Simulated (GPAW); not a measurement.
Ti3Al:

```
Ti Al
1.0
     0.00000    3.23178    3.23178
     3.23178    0.00000    3.23178
     3.23178    3.23178    0.00000
Ti Al
3 1
Direct
  0.00000 0.00000 0.00000
  0.25000 0.25000 0.25000
  0.75000 0.75000 0.75000
  0.50000 0.50000 0.50000
```

The cell comes from a database or a generator and needn't be the stable form of this composition.

- Program: GPAW 26.7.0
- Task: relaxation of cell and atoms
- Functional: PBEsol
- Potentials or basis: PAW data sets generated in the run's folder for this functional
- Cutoff: 600 eV
- Basis: pw
- k mesh: 7 × 7 × 7
- Occupations: fermi-dirac, width 0.05 eV
- Spin: no spin polarisation

At the start: pressure -5.1 GPa; volume 16.88 Å³/atom.

Question: How do energy, volume and symmetry change on relaxing?

Answer: Over 4 steps the energy falls by 9.3 meV/atom and the volume is 16.13 Å³/atom (-4.4 %); space group Fm-3m (No. 225, to 0.05 Å).

Step by step:
| step | energy change (eV) | largest force (eV/Å) | pressure (GPa) | volume (Å³) |
| --- | --- | --- | --- | --- |
| 1 | 0.0000 | 0.0000 | -5.07 | 67.51 |
| 2 | -0.0099 | 0.0000 | -4.47 | 67.12 |
| 3 | -0.0366 | 0.0000 | 0.20 | 64.41 |
| 4 | -0.0371 | 0.0000 | -0.01 | 64.52 |

Final structure:
```
Ti Al
1.0
     0.00000    3.18345    3.18345
     3.18345    0.00000    3.18345
     3.18345    3.18345    0.00000
Ti Al
3 1
Direct
  0.00000 0.00000 0.00000
  0.25000 0.25000 0.25000
  0.75000 0.75000 0.75000
  0.50000 0.50000 0.50000
```

Caveat: the real-space grid changes only in steps as the cell moves.

Run time: the PBEsol cell relaxation behind this (4 atoms in its input) took 2.3 min (wall time) on one thread of Arm Neoverse V2. The host was shared with other jobs.
